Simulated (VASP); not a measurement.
# Ta2C (P-3m1) in VASP: notebook, part 2 of 2

VASP 6.6.1. Earlier steps stand in the parts before.

### Step 4. Density of states, rev-vdW-DF2+U (volume scaled by 0.88)

Ta2C.cif

```cif
data_Ta2C
_cell_length_a 2.97633419
_cell_length_b 2.97633419
_cell_length_c 4.74005584
_cell_angle_alpha 90.00000000
_cell_angle_beta 90.00000000
_cell_angle_gamma 120.00000000
_space_group_name_H-M_alt 'P-3m1'
_space_group_name_Hall '-P 3 2"'
_space_group_IT_number 164
loop_
_space_group_symop_operation_xyz
'x,y,z'
'-x,-y,-z'
'-y,x-y,z'
'y,-x+y,-z'
'-x+y,-x,z'
'x-y,x,-z'
'y,x,-z'
'-y,-x,z'
'x-y,-y,-z'
'-x+y,y,z'
'-x,-x+y,-z'
'x,x-y,z'
loop_
_atom_site_label
_atom_site_type_symbol
_atom_site_symmetry_multiplicity
_atom_site_Wyckoff_symbol
_atom_site_fract_x
_atom_site_fract_y
_atom_site_fract_z
_atom_site_occupancy
Ta1 Ta 2 d 0.6666666667 0.3333333333 0.7479900000 1
C1 C 1 a 0.0000000000 0.0000000000 0.0000000000 1
```

POSCAR

```
Ta C 
 1.0000000000000000
     2.9763341900000002    0.0000000000000000    0.0000000000000000
    -1.4881670949999994    2.5775810186921806    0.0000000000000000
     0.0000000000000000    0.0000000000000000    4.7400558400000001
 Ta  C  
   2   1
Cartesian
  1.4881670951488168  0.8591936728114741  3.5455143677616001
 -0.0000000001488162  1.7183873458807066  1.1945414722383998
  0.0000000000000000  0.0000000000000000  0.0000000000000000
```

INCAR.step1

```
PREC = Accurate
ENCUT = 520
EDIFF = 1E-6
ISMEAR = 0
SIGMA = 0.01
LREAL = False
LASPH = True
NELM = 80
ALGO = Normal
ISIF = 2
LWAVE = False
LCHARG = True
LMAXMIX = 4
LDAU = True
LDAUTYPE = 2
LDAUL = 2 -1
LDAUU = 8 0
LDAUJ = 0 0
LDAUPRINT = 1
GGA = MK
LUSE_VDW = True
AGGAC = 0.0
PARAM1 = 0.1234
PARAM2 = 0.711357
ZAB_VDW = -1.8867
```

KPOINTS.step1

```
regular mesh
0
Gamma
  10 10 6
```

INCAR.step2

```
PREC = Accurate
ENCUT = 520
EDIFF = 1E-6
ISMEAR = -5
SIGMA = 0.01
LREAL = False
LASPH = True
NELM = 80
ALGO = Normal
ISIF = 2
LWAVE = False
LCHARG = False
LMAXMIX = 4
LDAU = True
LDAUTYPE = 2
LDAUL = 2 -1
LDAUU = 8 0
LDAUJ = 0 0
LDAUPRINT = 1
GGA = MK
LUSE_VDW = True
AGGAC = 0.0
PARAM1 = 0.1234
PARAM2 = 0.711357
ZAB_VDW = -1.8867
LORBIT = 11
NEDOS = 1001
ICHARG = 11
```

KPOINTS.step2

```
regular mesh
0
Gamma
  15 15 9
```

Potentials or basis: VASP PAW PBE potentials, release 64 (Ta_pv, C).

Command:

```bash
ase convert -i cif -o vasp Ta2C.cif POSCAR
cat potpaw_PBE.64/Ta_pv/POTCAR potpaw_PBE.64/C/POTCAR > POTCAR
cp INCAR.step1 INCAR
cp KPOINTS.step1 KPOINTS
mpirun -np 1 vasp_std > vasp.out
cp INCAR.step2 INCAR
cp KPOINTS.step2 KPOINTS
mpirun -np 1 vasp_std > vasp.out
```

Run time: 2.1 min. Hardware: 1 thread of Intel Xeon Platinum 8488C (Sapphire Rapids), shared host; peak memory 0.4 GiB.

The run converged. Its results:

* Valence electrons inside the program's atomic spheres: Ta 9.01; C 2.68

Levels at points of the mesh, in eV from the Fermi level:
```
           k point  band 10  band 11  band 12  band 13  band 14  band 15  band 16  band 17
(0.00, 0.00, 0.00)    -4.56    -4.06    -0.05     0.51     0.51     1.38     1.38     2.78
```

States per cell in windows of 1 eV (zero at the Fermi level; states under -8 eV left out):
```csv
from (eV),total,Ta1_d,Ta2_d,C3_p,Ta1_p,Ta2_p,Ta1_s
-8.0,1.56,0.15,0.15,0.30,0.04,0.04,0.13
-7.0,0.79,0.10,0.10,0.18,0.02,0.02,0.04
-6.0,2.18,0.33,0.33,0.61,0.08,0.08,0.03
-5.0,1.25,0.23,0.23,0.37,0.02,0.02,0.00
-4.0,1.50,0.29,0.29,0.07,0.07,0.07,0.03
-3.0,2.29,0.48,0.48,0.08,0.12,0.12,0.02
-2.0,1.66,0.39,0.39,0.07,0.07,0.07,0.02
-1.0,0.46,0.14,0.14,0.01,0.01,0.01,0.00
0.0,0.97,0.32,0.32,0.03,0.01,0.01,0.00
1.0,1.14,0.37,0.37,0.05,0.01,0.01,0.00
2.0,1.69,0.53,0.53,0.09,0.02,0.02,0.01
3.0,1.84,0.59,0.59,0.12,0.02,0.02,0.01
4.0,1.48,0.51,0.51,0.09,0.01,0.01,0.01
5.0,0.88,0.33,0.33,0.04,0.01,0.01,0.01
6.0,0.01,0.00,0.00,0.00,0.00,0.00,0.00
7.0,0.00,0.00,0.00,0.00,0.00,0.00,0.00
```

Eigenvalues of the final occupation matrices:
| site | spin | trace | eigenvalues |
| --- | --- | --- | --- |
| site 1 d | 1 | 1.15 | 0.18 0.18 0.22 0.29 0.29 |
| site 1 d | 2 | 1.15 | 0.18 0.18 0.22 0.29 0.29 |
| site 2 d | 1 | 1.15 | 0.18 0.18 0.22 0.29 0.29 |
| site 2 d | 2 | 1.15 | 0.18 0.18 0.22 0.29 0.29 |

Caveat: the PAW data sets were made with another functional, which shifts forces and pressure a little; U without spin polarisation on a metal has little footing; the U is typed as a test and isn't derived for this compound; tetrahedron occupations give inexact forces and stress in metals. Spin-orbit coupling is left out, which matters for the levels of Ta.

### Step 5. Equation of state, PBEsol, 13.08 Å³/atom (a relaxed cell with its volume scaled by 0.96)

INCAR

```
SYSTEM = Ta2C
  PREC = Accurate
  ENCUT = 520
  EDIFF = 1E-7
  ISMEAR = -1
  SIGMA = 0.05
  LREAL = .FALSE.
  LASPH = .TRUE.
  NELM = 80
  ALGO = Fast
  ISIF = 2
  LWAVE = .FALSE.
  LCHARG = .FALSE.
  GGA = PS
```

KPOINTS

```
regular mesh
0
G
  8 8 6
  0 0 0
```

POSCAR

```
Ta2C                                    
1.0
    3.0557156590      0.0000000000     -0.0000000000
   -1.5278578295      2.6463273874      0.0000000000
    0.0000000000     -0.0000000000      4.8537166908
  Ta              C             
     2     1
Direct
     0.6666666667000030    0.3333333332999970    0.7466279323658701
     0.3333333332999970    0.6666666667000030    0.2533720676341300
     0.0000000000000000    1.0000000000000000    1.0000000000000000
```

Command:

```bash
cat potpaw_PBE.64/Ta_pv/POTCAR potpaw_PBE.64/C/POTCAR > POTCAR
mpirun -np 1 vasp_std > vasp.out
```

It took 28 s on 1 thread of Intel Xeon Platinum 8488C (Sapphire Rapids), shared host; peak memory 0.17 GiB.

Results (log left out):

```
Free energy            : -36.6364 eV
Pressure               : 13.0 GPa
Largest force          : 0.390 eV/Å
Band gap on the k mesh : none (metal or under the smearing width)
```

Caveat: the PAW data sets were made with another functional, which shifts forces and pressure a little.

### Step 6. Equation of state, PBEsol, 13.36 Å³/atom (a relaxed cell with its volume scaled by 0.98)

INCAR is that of step 5.

KPOINTS is that of step 5.

POSCAR

```
Ta2C                                    
1.0
    3.0767902260      0.0000000000     -0.0000000000
   -1.5383951130      2.6645784979      0.0000000000
    0.0000000000     -0.0000000000      4.8871916568
  Ta              C             
     2     1
Direct
     0.6666666667000030    0.3333333332999970    0.7466279323658701
     0.3333333332999970    0.6666666667000030    0.2533720676341300
     0.0000000000000000    1.0000000000000000    1.0000000000000000
```

Potentials or basis: VASP PAW PBE potentials, release 64 (Ta_pv, C).

Command:

```bash
cat potpaw_PBE.64/Ta_pv/POTCAR potpaw_PBE.64/C/POTCAR > POTCAR
mpirun -np 1 vasp_std > vasp.out
```

It took 26 s on 1 thread of Intel Xeon Platinum 8488C (Sapphire Rapids), shared host; peak memory 0.17 GiB.

It converged, with:

```yaml
Free_energy: -36.6853 eV
Pressure: 6.2 GPa
Largest_force: 0.186 eV/Å
Band_gap_on_the_k_mesh: none (metal or under the smearing width)
```

Caveat: the PAW data sets were made with another functional, which shifts forces and pressure a little.

### Step 7. Equation of state, PBEsol, 13.63 Å³/atom

INCAR is that of step 6.

KPOINTS is that of step 6.

POSCAR

```
Ta2C                                    
1.0
    3.0975799798      0.0000000000     -0.0000000000
   -1.5487899899      2.6825829528      0.0000000000
    0.0000000000     -0.0000000000      4.9202142237
  Ta              C             
     2     1
Direct
     0.6666666667000030    0.3333333332999970    0.7466279323658701
     0.3333333332999970    0.6666666667000030    0.2533720676341300
     0.0000000000000000    1.0000000000000000    1.0000000000000000
```

Command:

```bash
cat potpaw_PBE.64/Ta_pv/POTCAR potpaw_PBE.64/C/POTCAR > POTCAR
mpirun -np 1 vasp_std > vasp.out
```

It took 29 s on 1 thread of Intel Xeon Platinum 8488C (Sapphire Rapids), shared host; peak memory 0.17 GiB.

It converged, with:

```
Free energy            : -36.7012 eV
Pressure               : 0.0 GPa
Band gap on the k mesh : none (metal or under the smearing width)
```

Caveat: the PAW data sets were made with another functional, which shifts forces and pressure a little.

### Step 8. Equation of state, PBEsol, 13.90 Å³/atom (a relaxed cell with its volume scaled by 1.02)

INCAR is that of step 7.

KPOINTS is that of step 7.

POSCAR

```
Ta2C                                    
1.0
    3.1180943524      0.0000000000     -0.0000000000
   -1.5590471762      2.7003489205      0.0000000000
    0.0000000000     -0.0000000000      4.9527993735
  Ta              C             
     2     1
Direct
     0.6666666667000030    0.3333333332999970    0.7466279323658701
     0.3333333332999970    0.6666666667000030    0.2533720676341300
     0.0000000000000000    1.0000000000000000    1.0000000000000000
```

Command:

```bash
cat potpaw_PBE.64/Ta_pv/POTCAR potpaw_PBE.64/C/POTCAR > POTCAR
mpirun -np 1 vasp_std > vasp.out
```

It took 33 s on 1 thread of Intel Xeon Platinum 8488C (Sapphire Rapids), shared host; peak memory 0.17 GiB.

The run converged. Its results:

- Free energy: -36.6873 eV
- Pressure: -5.5 GPa
- Largest force: 0.170 eV/Å
- Band gap on the k mesh: none (metal or under the smearing width)

Caveat: the PAW data sets were made with another functional, which shifts forces and pressure a little.

### Step 9. Equation of state, PBEsol, 14.17 Å³/atom (a relaxed cell with its volume scaled by 1.04)

INCAR is that of step 8.

KPOINTS is that of step 8.

POSCAR

```
Ta2C                                    
1.0
    3.1383422857      0.0000000000     -0.0000000000
   -1.5691711428      2.7178841451      0.0000000000
    0.0000000000     -0.0000000000      4.9849613096
  Ta              C             
     2     1
Direct
     0.6666666667000030    0.3333333332999970    0.7466279323658701
     0.3333333332999970    0.6666666667000030    0.2533720676341300
     0.0000000000000000    1.0000000000000000    1.0000000000000000
```

Potentials or basis: VASP PAW PBE potentials, release 64 (Ta_pv, C).

Command:

```bash
cat potpaw_PBE.64/Ta_pv/POTCAR potpaw_PBE.64/C/POTCAR > POTCAR
mpirun -np 1 vasp_std > vasp.out
```

It took 36 s on 1 thread of Intel Xeon Platinum 8488C (Sapphire Rapids), shared host; peak memory 0.17 GiB.

The run converged. Its results:

| Quantity | Value |
| --- | --- |
| Free energy | -36.6464 eV |
| Pressure | -10.5 GPa |
| Largest force | 0.326 eV/Å |
| Band gap on the k mesh | none (metal or under the smearing width) |

Caveat: the PAW data sets were made with another functional, which shifts forces and pressure a little.

### Step 10. Equation of state, PBEsol

No new run: the results of the series are fitted here.

Results:

```yaml
Equilibrium_volume: 13.63 Å³/atom
Bulk_modulus_at_fixed_shape_and_positions: 291 GPa
Pressure_derivative_of_the_bulk_modulus: "4.1 (rough: it moves with the points fitted)"
```

Energy against volume, from the lowest point:
```
volume (Å³/atom)  energy (meV/atom)
          13.083              21.60
          13.356               5.29
          13.628               0.00
          13.901               4.64
          14.173              18.25
```

Caveat: the cell was scaled at fixed shape and fractional positions, which overstates the stiffness of a crystal with free parameters, most of all of layers and chains; the PAW data sets were made with another functional, which shifts forces and pressure a little. The run has no spin-orbit coupling, so splittings on Ta are missing.

### Step 11. For comparison

An earlier run on the cell as given: functional PBE; potentials or basis VASP PAW PBE potentials, release 64 (Ta_pv, C); cutoff 520 eV; k mesh 10 × 10 × 6; occupations fermi-dirac, width 0.05 eV; no spin polarisation.

- Pressure: 4.4 GPa
- Largest force: 0.235 eV/Å
- Band gap on the k mesh: none (metal or under the smearing width)

### Step 12. The runs side by side

```tsv
task	level	potentials or basis	spin	U	cell	k mesh	cutoff (eV)	smearing	k mesh for the DOS	ladder	pressure (GPa)	largest force (eV/Å)
optical spectrum	PBE+TS	VASP PAW PBE potentials, release 54 (Ta, C)	SOC, no magnetisation	-	volume scaled by 1.15	7 × 7 × 5	500	gaussian 0.01 eV	-	-	-36.7	0.72
density of states	rev-vdW-DF2+U	VASP PAW PBE potentials, release 64 (Ta_pv, C)	off	Ta d U = 8 eV	volume scaled by 0.88	10 × 10 × 6	520	gaussian 0.01 eV	15 × 15 × 9	-	-	-
equation of state	PBEsol	VASP PAW PBE potentials, release 64 (Ta_pv, C)	off	-	P-3m1, 13.63 Å³/atom	8 × 8 × 6	520	fermi-dirac 0.05 eV	-	gaps	-	-
single point	PBE	VASP PAW PBE potentials, release 64 (Ta_pv, C)	off	-	P-3m1, 13.77 Å³/atom	10 × 10 × 6	520	fermi-dirac 0.05 eV	-	-	4.4	0.23
```

Caveats: the PAW data sets were made with another functional, which shifts forces and pressure a little (some runs); spectra need much finer meshes, so this one isn't converged (some runs); independent-particle spectra lack excitons (some runs); U without spin polarisation on a metal has little footing (some runs); the U is typed as a test and isn't derived for this compound (some runs); tetrahedron occupations give inexact forces and stress in metals (some runs); the cell was scaled at fixed shape and fractional positions, which overstates the stiffness of a crystal with free parameters, most of all of layers and chains (some runs).

Absolute energies hang on the potentials; compare differences alone.
